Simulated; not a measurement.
The system is LuN.

```
CELL_PARAMETERS angstrom
0.00000 2.38300 2.38300
2.38300 0.00000 2.38300
2.38300 2.38300 0.00000
ATOMIC_POSITIONS crystal
Lu 0.00000 0.00000 0.00000
N 0.50000 0.50000 0.50000
```

Base run:

| Item | Value |
| --- | --- |
| Program | unnamed code |
| Functional | PBEsol |
| Potentials or basis | all-electron LAPW, scalar-relativistic |
| Cutoff | 307 eV (chosen from the basis error) |
| Basis error allowed | 0.001 eV/atom |
| k mesh | 10 × 10 × 10 |
| Occupations | fermi-dirac, width 0.05 eV |
| Spin | no spin polarisation |

Its results: pressure -6.9 GPa.

Task: The run is repeated on the same cell with these changes: functional from PBEsol to LDA. What comes out?

Result: Pressure -12.0 GPa.

LDA binds more tightly than PBEsol, so the same cell stands under less pressure.

Wall time of the runs with 2 atoms in the input: LDA band structure, 16 s; PBEsol band structure, 16 s. They ran on one thread of Arm Neoverse V2. This isn't a like-for-like benchmark. The hosts were shared with other jobs. The program was a development build.
